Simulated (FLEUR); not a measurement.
The system is SiC (Moissanite 3C).

```
CELL_PARAMETERS angstrom
0.00000 2.17900 2.17900
2.17900 0.00000 2.17900
2.17900 2.17900 0.00000
ATOMIC_POSITIONS crystal
Si 0.00000 0.00000 0.00000
C 0.75000 0.75000 0.75000
```

Base run:

* Program: FLEUR MaX-R8.1 (later development tree)
* Functional: PBEsol
* Potentials or basis: all-electron
* Basis: FLAPW
* Kmax: 5.54 1/bohr
* k mesh: 10 × 10 × 10
* Occupations: fermi-dirac, width 0.05 eV
* Spin: no spin polarisation

Its results: band gap on the k mesh 1.24 eV, indirect (least direct gap 4.45 eV).

Question: The run is repeated on the same cell with these changes: functional from PBEsol to r2SCAN. What comes out?

Answer: Band gap on the k mesh 1.73 eV, indirect (least direct gap 5.06 eV).

r2SCAN gives the wider gap, since meta-GGAs in the generalised Kohn-Sham scheme recover part of the derivative discontinuity.

Caveats: the meta-GGA is that of a development version, with a GGA for the radial functions and cores and without core tails (some runs).

Not every run made on this cell is shown here.

Wall-clock times with 2 atoms in the input: r2SCAN band structure, 86 s on one thread of Intel Xeon Platinum 8259CL (Skylake/Cascade Lake); PBEsol band structure, 89 s on one thread of Arm Neoverse V2. This isn't a like-for-like benchmark. The hosts were shared with other jobs, which can slow a run.
